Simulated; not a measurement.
# From band curvature to drive current

Plane-wave DFT, PBE, scalar-relativistic PAW potentials, cutoff 420 eV, no spin-orbit coupling; no spin polarisation. Relaxed crystals whose conduction band edge is a single valley at Γ; masses by central differences along the Cartesian axes of the standard setting.

| crystal | gap (eV) | gap kind | m_x | m_y | m_z (mₑ) |
| --- | --- | --- | --- | --- | --- |
| Si₃N₄ (P6_3/m) | 4.25 | indirect | 1.46 | 1.46 | 0.218 |
| ZnS (P6_3mc) | 2.08 | direct | 0.179 | 0.179 | 0.157 |
| K₂Te (Fm-3m) | 2.14 | indirect | 0.301 | 0.301 | 0.301 |
| ZnO (P6_3mc) | 0.74 | direct | 0.137 | 0.137 | 0.138 |
| Ga₂O₃ (C2/m) | 2.01 | indirect | 0.22 | 0.231 | 0.211 |

Take a film 5 nm thick, normal along z, current along x, at 300 K. Work out the injection velocity, the density-of-states capacitance and the confinement shift.

For a non-degenerate gas v_T = √(2k_BT/πm_x) = 5.38×10⁶ cm/s ÷ √(m_x/mₑ); one valley with both spins has C_Q = e²√(m_x m_y)/πħ² = 66.9 μF/cm² × √(m_x m_y)/mₑ; hard walls lift the first subband by ħ²π²/(2m_z t²) = 376 meV nm² ÷ (t² m_z/mₑ).
```tsv
crystal	v_T (10⁷ cm/s)	C_Q (μF/cm²)	shift (meV)
Si₃N₄ (P6_3/m)	0.45	97.7	69
ZnS (P6_3mc)	1.27	12.0	96
K₂Te (Fm-3m)	0.98	20.1	50
ZnO (P6_3mc)	1.45	9.2	109
Ga₂O₃ (C2/m)	1.15	15.1	71
```

With a gate oxide of 1 nm equivalent thickness (3.45 μF/cm²), which gives the most current per gate overdrive in the ballistic limit?

The gate capacitance is the series value C_G = 1/(1/C_ox + 1/C_Q), and the current goes as C_G v_T: ZnO (P6_3mc) 1.00, ZnS (P6_3mc) 0.93, Ga₂O₃ (C2/m) 0.88, K₂Te (Fm-3m) 0.79, Si₃N₄ (P6_3/m) 0.41 (relative). For an isotropic mass C_G v_T peaks where C_Q = C_ox, at about 0.05 mₑ. This measure doesn't part those within 10 % of the top value: ZnO (P6_3mc), ZnS (P6_3mc). C_Q is the degenerate value and v_T the non-degenerate one; at high drain bias only forward-going states fill, which halves C_Q, while degeneracy raises the velocity, so values within about 10 % of each other aren't ranked. Scattering and the charge centroid are left out, and so are side valleys, which confinement lifts less and can make the lowest. Members with gaps over 3 eV here are hard to dope and contact. Compounds of alkali metals are ruled out in practice, since their ions drift in the gate field. Semilocal functionals give gaps too small and so, as a rule, masses too light.

Spin-orbit coupling, left out, matters for the members with heavy elements.

Cost: about 16 core-minutes for the runs cited, on Intel Xeon Processor @ 2.50GHz (Skylake/Cascade Lake), Intel Xeon Platinum 8259CL (Skylake/Cascade Lake), Arm Neoverse V1 and other processors (shared hosts).